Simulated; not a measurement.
This log comes from an electronic-structure code, run on a 5-atom cell of BaTiO3 started from a crystallographic database. The cell was relaxed beforehand with r2SCAN.

The cell:
```xyz
5
Lattice="2.8400 1.6397 2.3314 -2.8400 1.6397 2.3314 0.0000 -3.2793 2.3314" Properties=species:S:1:pos:R:3 pbc="T T T"
Ba    0.0000    0.0000   -0.0224
Ti    0.0000    0.0000    3.3805
O     0.0000    1.6082    2.4224
O    -1.3928   -0.8041    2.4224
O     1.3928   -0.8041    2.4224
```

The output, standing remarks left out:
```
scf.n_extra_bands = 5 over 20 filled bands (N_el = 40.0): the run solves 25 bands
Pseudopotential: Ba, paw, valence charge 10, recommended cutoff 500 eV (meta_gga)
Pseudopotential: Ti, paw, valence charge 12, recommended cutoff 500 eV (meta_gga)
Pseudopotential: O, paw, valence charge 6, recommended cutoff 500 eV (meta_gga)
Functional definition: r2SCANh
Crystal: 5 atoms, lattice volume = 65.138 Å³
Basis set: ecut = 500 eV, 1659 PW (Γ)
Bands: 25, of which v1, the nominal top of the filled ones, is band 20 counted from 1 (19 counted from 0)
Symmetry: 6 space group operations
Space group: R3m (ITA 160)
k-points: 13 of 64 (time reversal used)
[warm-up without exact exchange]
SCF 1 stopped early in 6 iterations: F = -10183.836993 eV  dr2 = 6.48e-5
[exact exchange on]
SCF 2 stopped early in 7 iterations: F = -10182.836562 eV  dr2 = 2.24e-7
hybrid outer 1: dexx = +1.639e-3 eV, tail = 1.74e-6 eV
SCF 3 converged in 5 iterations: F = -10182.836539 eV  dr2 = 4.90e-9
hybrid outer 2: dexx = +2.169e-8 eV, tail = 1.09e-8 eV, Δε = 2.55e-4 eV, ΔF = 1.72e-3 eV/Å
Free energy (F): -10182.836539 eV
Fermi energy:    9.183501 eV
--- Per-component energies (eV) ---
  E_band       = -216.766170
  E_kinetic    = 974.368417
  E_local      = -2135.073640
  E_nonlocal   = 197.775190
  E_hartree    = 833.502077
  E_xc         = -432.539416
  E_vxc        = -546.450771
  E_exx        = -53.498662
  E_paw        = -6773.237424
  E_vpaw       = -299.049220
  E_vtau       = 31.653900
  E_ewald      = -2793.751208
  E_core_change = -0.385051
--- Forces (eV/Å), atoms counted from 1 ---
  atom   1  Ba      0.00000      0.00000    -0.00488
  atom   2  Ti      0.00000      0.00000    -0.15988
  atom   3  O       0.00000    -0.08773      0.05492
  atom   4  O       0.07598      0.04386      0.05492
  atom   5  O     -0.07598      0.04386      0.05492
--- Stress (GPa, compression-positive) ---
       -1.562440       0.000000       0.000000
        0.000000      -1.562440       0.000000
        0.000000       0.000000      -1.387390
  P = ⅓ Tr σ = -1.5041 GPa (-15.041 kbar)
--- Band table (eV; the first three rows and the last of 13) ---
  k-point 0: bands = […, 7.7911, 7.7911, 8.0730, 8.6453, 8.7621, 8.7621, 12.8869, 12.8869, 13.0436, 14.8923, …]
  k-point 1: bands = […, 7.3646, 7.3862, 7.7584, 7.9496, 8.5283, 8.5287, 12.9673, 13.5315, 13.6379, 14.8847, …]
  k-point 2: bands = […, 7.0531, 7.1044, 7.4951, 7.5949, 8.1926, 8.3142, 13.0369, 14.2482, 14.3731, 14.8511, …]
  k-point 12: bands = […, 6.7779, 6.7779, 6.8300, 9.1615, 9.1615, 9.1835, 14.8079, 14.9934, 14.9934, 17.3089, …]
```

The file bands.tsv (bands near the Fermi energy, numbered from 0, rounded):
```tsv
# k_distance	band_15	band_16	band_17	band_18	band_19	band_20	band_21	band_22	band_23
# fermi_ev = 9.183501
# [0, 0, 0] at k_distance = 0.000000
# [0.5, 0.5, 0.5] at k_distance = 1.347540
# [0.503566118, 0.496433882, 0.5] at k_distance = 1.355430
# [0.5, -0.496433882, 0.496433882] at k_distance = 2.905877
# [0.5, 0, 0] at k_distance = 4.004182
# [0.498216941, -0.498216941, 0] at k_distance = 4.782195
# [0.501783059, 0, 0.498216941] at k_distance = 5.880494
# [-0.052083, 0.010417, 0.010417] at k_distance = 7.031184
# [0.0498216941, -0.0498216941, 0] at k_distance = 7.217066
# levels_relative_to = fermi_ev
0.000	-1.392	-1.110	-0.538	-0.421	-0.421	3.703	3.703	3.860	5.709
1.348	-2.406	-2.353	-0.022	-0.022	0.000	5.624	5.810	5.810	8.125
1.355	-2.406	-2.353	-0.022	-0.022	0.000	5.624	5.810	5.810	8.125
2.906	-2.406	-2.353	-0.022	-0.022	0.000	5.624	5.810	5.810	8.125
4.004	-2.079	-1.688	-1.589	-0.991	-0.869	3.853	5.065	5.190	5.668
4.782	-2.690	-1.693	-0.899	-0.845	-0.057	5.161	5.166	5.543	6.276
5.880	-2.690	-1.693	-0.899	-0.845	-0.057	5.161	5.166	5.543	6.276
7.031	-1.418	-1.134	-0.626	-0.433	-0.385	3.701	3.746	3.874	5.714
7.217	-1.425	-1.151	-0.679	-0.438	-0.367	3.706	3.765	3.883	5.745
```
In order the rows are Γ, T, H₂, H₀, L, S₀, S₂, (-0.052, 0.010, 0.010), Γ–S₀ (0.10).

Problem. Reconstruct the input.

Solution.
```yaml
crystal:
  # lattice and atoms as above
kpoints:
  mp_grid: { grid: [4, 4, 4] }
  band_path:
    path:
      - [0.0, 0.0, 0.0]
      - [0.5, 0.5, 0.5]
      - [0.503566118, 0.496433882, 0.5]
      - [0.5, -0.496433882, 0.496433882]
      - [0.5, 0.0, 0.0]
      - [0.498216941, -0.498216941, 0.0]
      - [0.501783059, 0.0, 0.498216941]
      - [-0.052083, 0.010417, 0.010417]
      - [0.0498216941, -0.0498216941, 0.0]
    npoints: 1
hamiltonian:
  xc: r2scanh
scf:
  occupations: { method: fixed }
  n_extra_bands: 5
output:
  forces: true
  stress: true
  eigenvalues: true
```
A single point prints forces and stress when the output block asks for them. The exchange loop and the term E_exx show exact exchange. This is the file that was run; thresholds and some counts can't be read off the log exactly.

Command: `dft run input.yaml --threads 4 --pin off --max-ram 7372MiB --backend cpu --events-out ev --progress --plain --runs-dir out`. It took 51 s on 4 threads of Arm Neoverse V2, on a shared host; peak host memory 1.7 GiB.

(Simulation; spin polarisation is off.)

Spin-orbit coupling is left out.

The stress of a hybrid is loosely converged in these runs.
